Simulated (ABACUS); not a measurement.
Runs of ABACUS 3.10.1 on Si. The structure is cubic, space group Fd-3m (No. 227). The conventional cell has a = 5.444 Å, b = 5.444 Å, c = 5.444 Å, α = 90.00°, β = 90.00°, γ = 90.00°. Si (site symmetry -43m) is surrounded by 4 Si at 2.36 Å. 

| task | level | potentials or basis | k mesh | cutoff (eV) | orbital files | SCF threshold on the density | eigensolver | symmetry key | threshold of the eigensolver | gap on the mesh (eV) | pressure (GPa) | V0 of scaled cells (Å³/atom) | B0 (GPa) |
| --- | --- | --- | --- | --- | --- | --- | --- | --- | --- | --- | --- | --- | --- |
| single point | PBEsol | PseudoDojo NC SR 0.4 PBEsol stringent, DZP LCAO (the cutoffs set its grid) | 7 × 7 × 7 | 1361 | Si Si_confined-atom_7au_2s2p1d.orb | 1e-07 | genelpa | 1 | - | 0.54 | 0.3 | - | - |
| equation of state | SOGGA | PseudoDojo NC SR 0.4.1 PBEsol standard, plane waves | 6 × 6 × 6 | 490 | - | 1e-08 | dav | 1 | - | - | - | 19.84 | 96 |
| single point | B86bPBE | GBRV ultrasoft 1.5 PBE, plane waves | 6 × 6 × 6 | 544 | - | 1e-08 | dav | 1 | - | (a) | 1.6 | - | - |
| single point | revPBE | GBRV ultrasoft 1.5 PBE, plane waves | 6 × 6 × 6 | 544 | - | 1e-08 | dav | 1 | - | 0.79 | 1.8 | - | - |
| equation of state | PBE | SPMS ONCV 1.0 PBE, TZDP LCAO (the cutoffs set its grid) | 7 × 7 × 7 | 1361 | Si Si_confined-atom_7au_3s3p2d1f.orb | 1e-07 | genelpa | 1 | - | - | - | 20.45 | 89 |
| equation of state | revPBE | GBRV ultrasoft 1.5 PBE, plane waves | 6 × 6 × 6 | 544 | - | 1e-08 | dav | 1 | - | - | - | 20.58 | 87 |
| single point | PBE | SPMS ONCV 1.0 PBE, TZDP LCAO (the cutoffs set its grid) | 7 × 7 × 7 | 1361 | Si Si_confined-atom_7au_3s3p2d1f.orb | 1e-07 | genelpa | 1 | - | 0.60 | 1.3 | - | - |
| single point | r2SCAN | SG15 ONCV 1.2 PBE, DZP LCAO (the cutoffs set its grid) | 6 × 6 × 6 | 1361 | Si Si_confined-atom_7au_2s2p1d.orb | 1e-07 | genelpa | 1 | - | 0.88 | (b) | - | - |
| single point | r2SCAN | SG15 ONCV 1.2 PBE, plane waves | 5 × 5 × 5 | 939 | - | 1e-08 | dav | 1 | - | 0.71 | 1.0 | - | - |
| single point | PBE | PseudoDojo NC SR 0.4.1 PBE standard, DZP LCAO (the cutoffs set its grid) | 8 × 8 × 8 | 1361 | Si Si_confined-atom_7au_2s2p1d.orb | 1e-07 | genelpa | 1 | - | 0.67 | 2.2 | - | - |

Alike in all rows: no spin polarisation; cell as given; smearing fermi-dirac 0.05 eV.

Q: Estimate the missing entries.

A: (a) 0.76; (b) 1.9.

Caveats: the potentials were made for another functional, which shifts forces and pressure (some runs); the atomic orbitals were generated for these runs and aren't a published set (some runs); the basis of atomic orbitals isn't converged, which shifts pressures, moduli and gaps (some runs); an odd mesh through Γ misses points on the zone boundary, where band edges often lie (some runs).

Not every run made on this cell is shown here.

Cost: 10 timed runs behind this (inputs of 2 atoms) needed 2.2 to 32 s of wall time each (median 7.3 s), on 4 MPI ranks of various AMD EPYC and Intel Xeon processors. Of these: PBE single point, 2.2 s; SOGGA equation of state, 5.4 s; r2SCAN band structure (2 runs), 5.3 to 7.8 s each; PBE band structure, 7.3 s; B86bPBE band structure, 13 s; revPBE equation of state, 32 s. Launch command of the longest: `OMP_NUM_THREADS=1 mpirun -np 4 abacus > log`. The times give a sense of scale, and aren't a controlled comparison. The hosts were shared with other jobs.
